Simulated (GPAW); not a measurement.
The system is CaC2.

```
CELL_PARAMETERS angstrom
-1.93430 1.93430 3.20211
1.93430 -1.93430 3.20211
1.93430 1.93430 -3.20211
ATOMIC_POSITIONS crystal
Ca 0.00000 0.00000 0.00000
C 0.40211 0.40211 0.00000
C 0.59789 0.59789 0.00000
```

The cell comes from a database or a generator and needn't be the stable form of this composition.

* Program: GPAW 26.7.0
* Task: relaxation of cell and atoms
* Functional: PBEsol
* Potentials or basis: PAW data sets generated in the run's folder for this functional
* Cutoff: 800 eV
* Basis: pw
* k mesh: 6 × 6 × 6
* Occupations: fermi-dirac, width 0.05 eV
* Spin: no spin polarisation

At the start: pressure -1.2 GPa; volume 15.97 Å³/atom.

Problem. How do energy, volume and symmetry change on relaxing?

Solution. Over 12 steps the energy falls by 3.5 meV/atom and the volume is 15.44 Å³/atom (-3.4 %); space group I4/mmm (No. 139, to 0.05 Å).

The path:
| step | energy change (eV) | largest force (eV/Å) | pressure (GPa) | volume (Å³) |
| --- | --- | --- | --- | --- |
| 1 | 0.0000 | 0.6407 | -1.23 | 47.92 |
| 2 | 0.0004 | 0.7396 | -2.84 | 47.84 |
| 3 | -0.0046 | 0.0638 | -1.86 | 47.73 |
| 4 | -0.0064 | 0.1259 | -1.36 | 47.53 |
| 5 | -0.0094 | 0.2964 | -0.24 | 46.86 |
| 6 | -0.0101 | 0.1518 | 0.07 | 46.51 |
| 7 | -0.0102 | 0.0124 | 0.00 | 46.42 |
| 8 | -0.0103 | 0.0372 | -0.06 | 46.41 |
| 9 | -0.0104 | 0.0840 | -0.13 | 46.39 |
| 10 | -0.0105 | 0.0807 | -0.12 | 46.35 |
| 11 | -0.0105 | 0.0342 | -0.05 | 46.32 |
| 12 | -0.0105 | 0.0053 | -0.01 | 46.31 |

Final structure:
```
CELL_PARAMETERS angstrom
-1.91049 1.91049 3.17215
1.91049 -1.91049 3.17215
1.91049 1.91049 -3.17215
ATOMIC_POSITIONS crystal
Ca 0.00000 0.00000 0.00000
C 0.40066 0.40066 0.00000
C 0.59934 0.59934 0.00000
```

Caveat: the real-space grid changes only in steps as the cell moves.

A run of the PBEsol cell relaxation behind this (3 atoms in its input) took 3.7 min of wall time on one thread of Arm Neoverse V2. The host was shared with other jobs.
